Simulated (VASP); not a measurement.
# MoSe2 (P6_3/mmc) in VASP: further runs, part 3 of 3

VASP 6.6.1. Earlier steps stand in the parts before.

**4. Optical spectrum, PBE**

INCAR

```
PREC = Accurate ; ENCUT = 520
EDIFF = 1E-6 ; ISMEAR = 0
SIGMA = 0.03 ; LREAL = F
LASPH = T ; NELM = 80
ALGO = Normal ; ISIF = 2
LWAVE = F ; LCHARG = F
GGA = PE ; LOPTICS = T
NBANDS = 58 ; NEDOS = 2000
CSHIFT = 0.1 ; KPAR = 4
```

KPOINTS

```
regular mesh
0
Gamma
  9 9 2
```

POSCAR

```
MoSe2                                   
1.0
    3.2786626285      0.0000000000      0.0000000000
   -1.6393313142      2.8394051267      0.0000000000
    0.0000000000      0.0000000000     12.7250115930
  Mo              Se            
     2     4
Direct
     0.3333333332999970    0.6666666667000030    0.2500000000000000
     0.6666666667000030    0.3333333332999970    0.7500000000000000
     0.3333333332999970    0.6666666667000030    0.6183309793776672
     0.6666666667000030    0.3333333332999970    0.1183309793776672
     0.3333333332999970    0.6666666667000030    0.8816690206223328
     0.6666666667000030    0.3333333332999970    0.3816690206223328
```

Potentials or basis: VASP PAW PBE potentials, release 64 (Mo_sv, Se).

The run is started by

```console
$ cat potpaw_PBE.64/Mo_sv/POTCAR potpaw_PBE.64/Se/POTCAR > POTCAR
$ mpirun -np 4 vasp_std > vasp.out
```

OUTCAR:

```text
PREC = Accurate
   ENCUT = 520
   EDIFF = 1E-6
   ISMEAR = 0
   LREAL = F
   LASPH = T
   NELM = 80
   ISIF = 2
   GGA = PE

 ion  position               nearest neighbor table
   1  0.333  0.667  0.250-   4 2.53   6 2.53   4 2.53   6 2.53   4 2.53   6 2.53
   2  0.667  0.333  0.750-   3 2.53   5 2.53   3 2.53   5 2.53   3 2.53   5 2.53
   3  0.333  0.667  0.618-   2 2.53   2 2.53   2 2.53
   4  0.667  0.333  0.118-   1 2.53   1 2.53   1 2.53
   5  0.333  0.667  0.882-   2 2.53   2 2.53   2 2.53
   6  0.667  0.333  0.382-   1 2.53   1 2.53   1 2.53

  LATTYP: Found a hexagonal cell.
 ALAT       =     3.2786626285
 C/A-ratio  =     3.8811591905

  Lattice vectors:

 A1 = (   3.2786626285,   0.0000000000,   0.0000000000)
 A2 = (  -1.6393313142,   2.8394051267,   0.0000000000)
 A3 = (   0.0000000000,   0.0000000000,  12.7250115930)

Analysis of symmetry for initial positions (statically):
=====================================================================
 Subroutine PRICEL returns:
 Original cell was already a primitive cell.

 Routine SETGRP: Setting up the symmetry group for a
 hexagonal supercell.
[... 1192 lines left out ...]
     -0.00000      1.89294      7.86827         0.000000      0.000000      0.000718
      1.63933      0.94647      1.50576        -0.000000     -0.000000      0.000718
     -0.00000      1.89294     11.21925         0.000000      0.000000     -0.000718
      1.63933      0.94647      4.85674         0.000000     -0.000000     -0.000718
 -----------------------------------------------------------------------------------
    total drift:                               -0.000000      0.000000     -0.000000

  FREE ENERGIE OF THE ION-ELECTRON SYSTEM (eV)
  ---------------------------------------------------
  free  energy   TOTEN  =       -39.8101143965 eV

  energy  without entropy=      -39.8101143965  energy(sigma->0) =      -39.81011440

 electrical conductivity sigma (Mega S m-1) (frequency dependency in vasprun.xml)
  --------------------------------------------------------------------------------------
       0.000       0.000       0.000
       0.000       0.000       0.000
       0.000       0.000       0.000

  frequency dependent IMAGINARY DIELECTRIC FUNCTION (independent particle, no local field effects) density-density
     E(ev)      X         Y         Z        XY        YZ        ZX
  --------------------------------------------------------------------------------------------------------------
     0.00000     0.00000     0.00000     0.00000     0.00000     0.00000     0.00000
     0.96580     0.64314     0.64314     0.19604     0.00000    -0.00000    -0.00000
     1.93161    11.29344    11.29344     2.53655     0.00000    -0.00000    -0.00000
     2.89741    26.61458    26.61458     7.56883     0.00000    -0.00000    -0.00000
     3.86322    20.43440    20.43440    13.90253     0.00000    -0.00000    -0.00000
     4.82902    13.69519    13.69519    19.52473     0.00000    -0.00000    -0.00000
[... 92 lines left out ...]
    94.64879     0.00012     0.00012     0.00013     0.00000     0.00000    -0.00000
    95.61460     0.00012     0.00012     0.00012     0.00000     0.00000    -0.00000

  frequency dependent      REAL DIELECTRIC FUNCTION (independent particle, no local field effects) density-density
     E(ev)        X           Y           Z          XY          YZ          ZX
  --------------------------------------------------------------------------------------------------------------
     0.00000    17.86083    17.86083    12.44000     0.00000     0.00000    -0.00000
     0.96580    20.24618    20.24618    13.25969     0.00000     0.00000    -0.00000
     1.93161    29.10262    29.10262    18.12808     0.00000     0.00000    -0.00000
     2.89741     8.31922     8.31922    14.22263     0.00000     0.00000    -0.00000
     3.86322     2.39104     2.39104    13.05031     0.00000     0.00000     0.00000
     4.82902    -1.78927    -1.78927     4.06656    -0.00000     0.00000     0.00000
[... 92 lines left out ...]
    94.64879     0.94389     0.94389     0.94314    -0.00000    -0.00000    -0.00000
    95.61460     0.94508     0.94508     0.94434    -0.00000    -0.00000    -0.00000

  frequency dependent IMAGINARY DIELECTRIC FUNCTION (independent particle, no local field effects) current-current
     E(ev)      X         Y         Z        XY        YZ        ZX
  --------------------------------------------------------------------------------------------------------------
     0.00000    69.81429    69.81429    47.37250     0.00000     0.00000    -0.00000
     0.96580     4.62525     4.62525     2.73347     0.00000     0.00000    -0.00000
     1.93161    14.20838    14.20838     4.31167     0.00000     0.00000    -0.00000
     2.89741    27.08350    27.08350     8.47673     0.00000     0.00000    -0.00000
     3.86322    20.48781    20.48781    14.51064     0.00000     0.00000    -0.00000
     4.82902    13.57420    13.57420    19.64536     0.00000     0.00000    -0.00000
[... 92 lines left out ...]
    94.64879     0.00001     0.00001     0.00001     0.00000    -0.00000    -0.00000
    95.61460     0.00001     0.00001     0.00001     0.00000    -0.00000    -0.00000

  frequency dependent      REAL DIELECTRIC FUNCTION (independent particle, no local field effects) current-current
     E(ev)        X           Y           Z          XY          YZ          ZX
  --------------------------------------------------------------------------------------------------------------
     0.00000    17.76910    17.76910    12.40524     0.00000    -0.00000    -0.00000
     0.96580    20.09780    20.09780    13.21319     0.00000    -0.00000    -0.00000
     1.93161    27.92122    27.92122    17.85972     0.00000    -0.00000    -0.00000
     2.89741     6.47533     6.47533    13.69746     0.00000    -0.00000    -0.00000
     3.86322     1.33324     1.33324    12.32969     0.00000    -0.00000    -0.00000
     4.82902    -2.35232    -2.35232     3.26257    -0.00000    -0.00000    -0.00000
[... 92 lines left out ...]
    94.64879     0.94391     0.94391     0.94315    -0.00000     0.00000     0.00000
    95.61460     0.94510     0.94510     0.94435    -0.00000     0.00000     0.00000
```

OSZICAR:

```text
N       E                     dE             d eps       ncg     rms          rms(c)
DAV:   1     0.435055172771E+03    0.43506E+03   -0.26728E+04  2952   0.843E+02
DAV:   2    -0.235932567756E+02   -0.45865E+03   -0.43786E+03  3238   0.253E+02
DAV:   3    -0.416158615684E+02   -0.18023E+02   -0.17735E+02  3386   0.478E+01
DAV:   4    -0.417479545152E+02   -0.13209E+00   -0.13202E+00  3208   0.419E+00
DAV:   5    -0.417487263678E+02   -0.77185E-03   -0.77183E-03  3216   0.333E-01    0.251E+01
DAV:   6    -0.405537032910E+02    0.11950E+01   -0.36973E+00  3028   0.110E+01    0.752E+00
DAV:   7    -0.402369603340E+02    0.31674E+00   -0.28349E+00  2860   0.784E+00    0.701E+00
DAV:   8    -0.398095444289E+02    0.42742E+00   -0.36829E-01  2968   0.357E+00    0.129E+00
DAV:   9    -0.398114640172E+02   -0.19196E-02   -0.56877E-02  3222   0.780E-01    0.908E-01
DAV:  10    -0.398099406597E+02    0.15234E-02   -0.34717E-03  3048   0.296E-01    0.244E-01
DAV:  11    -0.398100886613E+02   -0.14800E-03   -0.30113E-04  3224   0.634E-02    0.108E-01
DAV:  12    -0.398101066639E+02   -0.18003E-04   -0.60787E-05  3014   0.294E-02    0.228E-02
DAV:  13    -0.398101147981E+02   -0.81342E-05   -0.11229E-05  3122   0.156E-02    0.124E-02
DAV:  14    -0.398101143965E+02    0.40165E-06   -0.14278E-06  2822   0.468E-03
   1 F= -.39810114E+02 E0= -.39810114E+02  d E =-.360843E-15
 imaginary and real dielectric function
```

stdout:

```text
POSCAR found type information on POSCAR MoSe
 POSCAR found :  2 types and       6 ions
 scaLAPACK will be used
 LDA part: xc-table for (Slater+PW92), standard interpolation
 POSCAR, INCAR and KPOINTS ok, starting setup
 FFT: planning ... GRIDC
 FFT: planning ... GRID_SOFT
 FFT: planning ... GRID
 WAVECAR not read
 entering main loop
 optical routines
 imaginary and real dielectric function
 recalculating local potential from charge density
 direction            1
 direction            2
 direction            3
```

Wall time 22 s (4 MPI ranks of Intel Xeon 6975P-C (Granite Rapids), shared host); peak memory 0.42 GiB.

What came out:

- Free energy: -39.8101 eV
- Pressure: 4.0 GPa
- Band gap on the k mesh: 0.84 eV, indirect (least direct gap 1.46 eV)

Dielectric function (mean over the directions given):
| energy (eV) | real part | imaginary part |
| --- | --- | --- |
| 0.29 | 16.19 | 0.10 |
| 0.77 | 17.15 | 0.33 |
| 1.26 | 19.92 | 1.14 |
| 1.74 | 22.66 | 5.77 |
| 2.22 | 22.06 | 15.50 |
| 2.80 | 13.68 | 19.77 |
| 3.28 | 5.75 | 12.43 |
| 3.77 | 9.03 | 18.88 |
| 4.25 | 3.42 | 16.62 |
| 4.83 | 0.16 | 15.64 |
| 5.31 | -5.17 | 9.64 |
| 5.79 | -5.06 | 8.02 |
| 6.28 | -2.63 | 6.34 |
| 6.86 | -1.70 | 5.35 |
| 7.34 | -1.17 | 3.76 |
| 7.82 | -0.54 | 3.93 |
| 8.31 | 0.32 | 4.41 |
| 8.79 | 0.96 | 6.22 |
| 9.37 | 0.61 | 5.06 |
| 9.85 | -1.06 | 4.95 |
| 10.33 | -1.49 | 4.81 |
| 10.82 | -1.82 | 4.67 |
| 11.40 | -2.54 | 3.38 |
| 11.88 | -2.21 | 2.99 |
| 12.36 | -1.88 | 2.39 |
| 12.85 | -1.95 | 2.04 |
| 13.42 | -1.32 | 1.89 |
| 13.91 | -1.28 | 2.16 |
| 14.39 | -1.69 | 1.72 |
| 14.87 | -1.42 | 1.68 |
| 15.36 | -1.37 | 1.32 |
| 15.94 | -1.21 | 1.02 |
| 16.42 | -1.15 | 1.00 |
| 16.90 | -1.09 | 0.76 |
| 17.38 | -1.03 | 0.61 |
| 17.96 | -0.80 | 0.54 |
| 18.45 | -0.70 | 0.42 |
| 18.93 | -0.52 | 0.32 |
| 19.41 | -0.54 | 0.34 |
| 19.99 | -0.38 | 0.27 |

Caveat: spectra need much finer meshes, so this one isn't converged; independent-particle spectra lack excitons; an odd mesh through Γ misses points on the zone boundary, where band edges often lie; this functional lacks dispersion, which binds the layers, so the pressure and a relaxed spacing across them are unreliable.

**5. Overview**

| task | level | spin | k mesh | monkhorst-Pack mesh | gap on the mesh (eV) |
| --- | --- | --- | --- | --- | --- |
| band structure | TB-mBJ | SOC, no magnetisation | 9 × 9 × 2 | - | - |
| dielectric tensor | PBE | off | 12 × 12 × 3 | no | 0.76 |
| optical spectrum | PBE | off | 9 × 9 × 2 | - | 0.84 |

Alike in all rows: potentials or basis VASP PAW PBE potentials, release 64 (Mo_sv, Se); cell as given; cutoff (eV) 520; smearing gaussian 0.03 eV.

Caveats: an odd mesh through Γ misses points on the zone boundary, where band edges often lie (some runs); this functional lacks dispersion, which binds the layers, so the pressure and a relaxed spacing across them are unreliable (some runs); the PAW data sets were made with another functional, which shifts forces and pressure a little (some runs); spectra need much finer meshes, so this one isn't converged (some runs); independent-particle spectra lack excitons (some runs).

Total energies depend on the potentials used, so only differences within one code and one set of settings carry meaning.
